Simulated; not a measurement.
HfH2: enthalpy against pressure

HfH2, I4/mmm, a = 3.491 Å, c = 4.308 Å. The structure is a COD entry; whether it is the stable form wasn't checked. The program: PBE, PAW, 420 eV, Γ-centred 16×16×16 mesh on 3 atoms, Gaussian smearing 0.10 eV; no spin polarisation. Cell and atoms are relaxed at each pressure, and no other structure is tried, so the rows at high pressure may lie past a change of phase. y is the enthalpy over the state at zero pressure; there V0 = 8.752 Å³/atom. The pressures are the targets, met within 0.06 GPa.

| P (GPa) | y (eV/atom) |
| --- | --- |
| -1.0 | -0.0548 |
| 0.0 | 0.0000 |
| 1.0 | 0.0544 |
| 4.0 | 0.2156 |
| 12.0 | ? |
| 25.0 | 1.2698 |
| 50.0 | 2.4054 |
| 90.0 | 4.0454 |

Q: Fit y = c1 P + c2 P² + c3 P³ to the other rows, say what c1 and c2 mean, and predict the missing value.

A: Least squares on the rows shown. y = 0.054107 P − 0.00014299 P² + 4.5821×10⁻⁷ P³. Since dH/dP = V, c1 is V0: 0.054107 eV/GPa × 160.2 = 8.668 Å³ against 8.752; c2 = −V0/(2B0) gives B0 = 189 GPa, where a Birch–Murnaghan fit to the volumes of the same runs (not shown) gives 144 GPa: a cubic over this range folds the higher terms into c2. At P = 12.0 the fit asked for gives 0.6295 eV/atom. The run gave 0.6312 eV/atom, so the fit is 0.0017 eV/atom too low, 0.041 % of the span of the series, against an rms of 0.0007 eV/atom on the fitted rows. With a term in P⁴ added, a fit to the same known rows predicts 0.6312 eV/atom, so most of the miss is curvature that the known rows already hold.

The mesh isn't the same in all rows (16×16×16, 18×18×18). Spin–orbit coupling is left out, which can shift energies with elements as heavy as these.

Cost: 8 of the runs behind this (inputs of 3 atoms) took 27 to 68 s of wall time each (median 43 s), on one thread of Arm Neoverse V1 (where recorded). Among them: PBE cell relaxation, 50 s. Some hosts were shared, and the program was a development build.
